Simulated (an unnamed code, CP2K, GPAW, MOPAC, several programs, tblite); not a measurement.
## What each method gives for BiBr3 (C2/m)

BiBr3 (started from an entry of an open crystallographic database), relaxed with r2SCAN+rVV10 in the unnamed code, was computed with several methods. The symmetry is C2/m (No. 12, monoclinic); conventional cell a = 7.136 Å, b = 12.346 Å, c = 6.829 Å, β = 110.1°, 35.30 Å³ an atom. Bi has 6 Br at 2.87–2.88 Å; Br has 2 Bi at 2.88 Å; Br has 2 Bi at 2.87 Å. Spin-unpolarised throughout; all numbers are computed.

```cif
data_structure
_symmetry_space_group_name_H-M 'C2/m'
_symmetry_Int_Tables_number 12
_cell_length_a 7.1363
_cell_length_b 12.3464
_cell_length_c 6.8288
_cell_angle_alpha 90.000
_cell_angle_beta 110.150
_cell_angle_gamma 90.000
_cell_volume 564.85
loop_
_atom_site_label
_atom_site_type_symbol
_atom_site_symmetry_multiplicity
_atom_site_Wyckoff_symbol
_atom_site_fract_x
_atom_site_fract_y
_atom_site_fract_z
_atom_site_occupancy
Bi1 Bi 4 g 0.50000 0.66643 0.00000 1
Br1 Br 4 i 0.24244 0.00000 0.26206 1
Br2 Br 8 j 0.75372 0.16973 0.25598 1
```

Gaps and times are for a single point on this cell; volume and bulk modulus come from each method's own relaxation or energy curve at fixed shape, which is too stiff where a cell has free coordinates or axes. Times are rough, from shared hosts (Intel Xeon Platinum 8259CL CPU @ 2.50GHz), and each method has its own mesh and cell size. A double dagger marks a value from a curve with shape and coordinates held. PM6 (MOPAC), PM7 (MOPAC), GFN1-xTB (tblite), GFN2-xTB (tblite) treat a cluster of cells at its zone centre, which samples few k points: where these miss a band edge, the gap comes out too large for that reason alone. Gaps from k meshes are read at a limited set of points (mesh, symmetry points, PBE's band edges), so each method's own least gap may be somewhat smaller. xTB and the PM methods were fitted mostly to molecules, and can miss a solid's gap by electronvolts. Minimal bases can be far off for gaps. Curves at held shape can't give the bulk modulus of a layered or molecular crystal, so none is listed. GLLB-SC's gap includes the derivative discontinuity. d marks a direct gap, i an indirect one (no mark: not told apart), a dash a value that wasn't computed or didn't pass its checks.

| method | kind | gap (eV) | own volume (Å³/atom) | bulk modulus (GPa) | atoms computed | processor time |
| --- | --- | --- | --- | --- | --- | --- |
| light PBE (260 eV, its own mesh) | light plane-wave | 2.75 d | – | – | 8 | 3.7 s |
| GFN1-xTB (tblite) | tight binding | 3.12 | 33.52‡ | – | 64 | – |
| GFN2-xTB (tblite) | tight binding | 3.48 | 34.37‡ | – | 64 | – |
| PM6 (MOPAC) | semi-empirical | 5.02 | – | – | 64 | – |
| PM7 (MOPAC) | semi-empirical | 6.57 | 33.35‡ | – | 64 | – |
| PBE | semilocal | 2.70 d | – | – | 8 | 20 s |
| PBE/SZV (CP2K) | small basis | 2.39 d | – | – | 8 | – |
| r2SCAN | semilocal | 3.06 d | – | – | 8 | 50 s |
| PBE/DZVP (CP2K) | small basis | 2.71 d | 37.56‡ | – | 8 | – |
| GLLB-SC (GPAW) | model potential | 4.45 | – | – | 8 | – |

Against r2SCAN (3.06 eV) the nearest gap at the points sampled is that of GFN1-xTB (tblite) (+0.06 eV) and the farthest that of PM7 (MOPAC) (+3.51 eV). r2SCAN is only a yardstick of convenience: semilocal gaps usually lie below measured ones, which GLLB-SC and hybrids aim to mend.

Spin-orbit coupling is left out; in compounds of Pb, Bi, Tl or Hg it can lower a gap by up to about 1 eV, split its edges or invert the bands.
